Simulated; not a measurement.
**Notes on BiSBr**

```
CELL_PARAMETERS angstrom
8.13049 0.00000 0.00000
0.00000 9.83363 0.00000
0.00000 0.00000 4.06524
ATOMIC_POSITIONS crystal
Bi 0.13800 0.13500 0.25000
Bi 0.86200 0.86500 0.75000
Bi 0.63800 0.36500 0.25000
Bi 0.36200 0.63500 0.75000
S 0.80000 0.04000 0.25000
S 0.20000 0.96000 0.75000
S 0.30000 0.46000 0.25000
S 0.70000 0.54000 0.75000
Br 0.48000 0.82000 0.25000
Br 0.52000 0.18000 0.75000
Br 0.98000 0.68000 0.25000
Br 0.02000 0.32000 0.75000
```

Single point with PBE, no spin polarisation. Cutoff 420 eV, PAW datasets, 3×3×6 Γ-centred k mesh, fermi-dirac filling (width 0.1 eV).

(1) Is it stable against the elements?

(2) What does the stress say?

(3) Is there a gap, and of what kind?

(4) Describe some of the short contacts.

(5) Which orbitals make up the band edges?

Origin: a database entry at a rescaled volume. Caveats: no spin-orbit coupling, which can shift this gap by tenths of an eV; atoms or cell far from equilibrium.

Answers

(1) -0.41 eV an atom against the elements' usual phases (free molecules for gases, crystals otherwise, with no correction for O₂ or N₂), so it is bound against them; other compounds may still compete. Relaxing would lower it.

(2) The pressure is 2.8 GPa (compression positive), so with the atoms held at these fractions the cell would first expand; the forces are large, so a full relaxation may end otherwise. The principal stresses -1.8, 4.6, 5.7 GPa differ, so its shape would change too.

(3) The gap is 1.22 eV, indirect (the least direct gap found is 1.32 eV). A semilocal functional usually gives too small a gap.

(4) Bi–S at 2.71 Å: least valence density 0.39 e/Å³ and ELF 0.42 there. Bi–Br at 2.89 Å: least valence density 0.29 e/Å³ and ELF 0.31 there. Br–S at 3.35 Å: least valence density 0.09 e/Å³ and ELF 0.08 there, a closed-shell (ionic or weak) contact. These are pseudo-fields; inside the PAW spheres they differ from the all-electron ones.

(5) Within 0.7 eV of the edges, the states project mainly on S p (52 %) and Br p (35 %) below the gap and on Bi p (70 %) and S p (14 %) above it.

Timing: the run behind this (12 atoms in its input) took 3.2 min (wall time) on one thread (processor not recorded). Command: `dft run input.yaml --threads 1 --pin off --max-ram 2560MiB --backend cpu --events-out ev --progress --plain --runs-dir out`. The program was a development build.
